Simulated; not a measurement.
# Structures of Te₂W: which is lowest?

Plane-wave DFT with scalar-relativistic PAW potentials, cutoff 500 eV, Γ-centred meshes chosen by cell and gap, Gaussian smearing with energies taken to zero width. Every cell was relaxed (cell and atoms) in a run of its own, within the symmetry of its start. Functional: r2SCAN.

Relaxed structures (starts from databases or built by putting these elements on another compound's sites):
A. P-6m2, 3 atoms in the computed cell, a = 3.560 Å, c = 17.702 Å; sites (symmetry × multiplicity) Te 3m. × 2, W -6m2 × 1; start: built
B. P6_3/mmc, 6 atoms in the computed cell, a = 3.561 Å, c = 14.791 Å; sites (symmetry × multiplicity) Te 3m. × 4, W -6m2 × 2; start: built

Question: Rank them by energy. Could pressure change the order?

Answer:
```tsv
structure	group	E − E(lowest) (meV/atom)	V (Å³/atom)	gap on mesh (eV)
B	P6_3/mmc	0.0	27.08	1.05
A	P-6m2	20.2	64.78	1.11
```

B is lowest, 20 meV/atom under A. The lowest is also the densest of these, so pressure wouldn't bring one of the others in at first order. Other structures may lie lower than all of these, and vibrations aren't counted.

Spin-orbit coupling is left out, which matters for the bands of heavy elements. Each cell of Te2W holds layers, and where no dispersion correction was added their binding is poorly described.

Of two timed runs behind this (r2SCAN cell relaxation; inputs of 3 to 6 atoms), the shorter took 1.8 min of wall time and the longer 2.6 min, on one thread of Intel Xeon 6975P-C (Granite Rapids) or Intel Xeon Platinum 8488C (Sapphire Rapids). The hosts were shared with other jobs. The program was a development build.
